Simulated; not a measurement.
**Notes on Pa**

```yaml
crystal:
  lattice:
    - [-1.95164, 1.95164, 1.61004]
    - [1.95164, -1.95164, 1.61004]
    - [1.95164, 1.95164, -1.61004]
  atoms:
    - { symbol: Pa, position: [0.00000, 0.00000, 0.00000] }
```

The numbers come from plane-wave PAW DFT: PBE, no spin polarisation, 420 eV, 13×13×13 Γ-centred k points, fermi-dirac occupations (width 0.1 eV). Nothing was relaxed.

**Question.** Metal or insulator?

**Answer.** It is a metal, with about 2.5 states/eV a cell as the mean within 0.25 eV of the Fermi level, mostly Pa f (70 %) and Pa d (23 %).

**Question.** Describe some of the short contacts.

**Answer.** Pa–Pa at 3.20 Å: least valence density 0.25 e/Å³ and ELF 0.16 there. These are pseudo-fields; inside the PAW spheres they differ from the all-electron ones.

**Question.** What does the stress say?

**Answer.** The pressure is 1.0 GPa (compression positive), so with the atoms held at these fractions the cell would first expand. The principal stresses -0.7, 1.9, 1.9 GPa differ, so its shape would change too.

Origin: a database entry at a rescaled volume. Caveats: many states at the Fermi level without spin polarisation, so a magnetic state may lie lower.

Timing: the run behind this needed 9.2 s of wall time on one thread (processor not recorded). The program was a development build.
